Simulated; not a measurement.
## Compressing CaTl: a fit and a missing row

CaTl, Pm-3m, a = 3.900 Å. The structure is a COD entry; whether it is the stable form wasn't checked. The program: PBE, PAW, 420 eV, Γ-centred 12×12×12 mesh on 2 atoms, Gaussian smearing 0.10 eV; no spin polarisation. Symmetry fixes shape and atoms, so the cell is only scaled; pressure is positive in compression.

```tsv
V (Å³/atom)	P (GPa)
26.096	?
26.986	3.67
27.876	2.24
28.765	1.03
29.655	0.02
30.545	-0.85
31.434	-1.58
32.621	-2.37
```

Problem. Take V0 = 29.655 Å³/atom, count pressures from its P0 = 0.02 GPa, fit the third-order Birch–Murnaghan form to the other rows, and predict the missing pressure.

Solution. With the Eulerian strain f = ½[(V0/V)^(2/3) − 1] and y = (P − P0)/[3f(1 + 2f)^(5/2)], the form is the line y = B0 + 1.5 B0 (B0′ − 4) f. Rows (f, y): 0.03245, 32.0; 0.02105, 31.7; 0.01026, 31.2; -0.00976, 31.2; -0.01905, 30.9; -0.03079, 30.3. Means f = 0.0006933, y = 31.217; Σ(Δf)² = 0.003005, ΣΔfΔy = 0.06984; the slope is their ratio. y = 31.20 + 23.24 f GPa, so B0 = 31.2 GPa and B0′ = 4 + 2 × (23.24)/(3 × 31.20) = 4.50. At V = 26.096, f = 0.04449, y = 32.23 and P = 5.34 GPa. The run gave 5.39 GPa, so the fit is 0.05 GPa too low, a small miss on the scale of the series.

Spin–orbit coupling is left out, which can shift energies with elements as heavy as these.

Wall times with 2 atoms in the input, where recorded: PBE single point (7 runs), 3.1 to 4 s each; PBE cell relaxation, 16 s. They ran on one thread of Arm Neoverse V2. Launch command: `dft run input.yaml --threads 1 --pin off --max-ram 2560MiB --backend cpu --events-out ev --progress --plain --runs-dir out`. Each time covers all that its run computed. The hosts were shared, so the times are rough. The program was a development build.
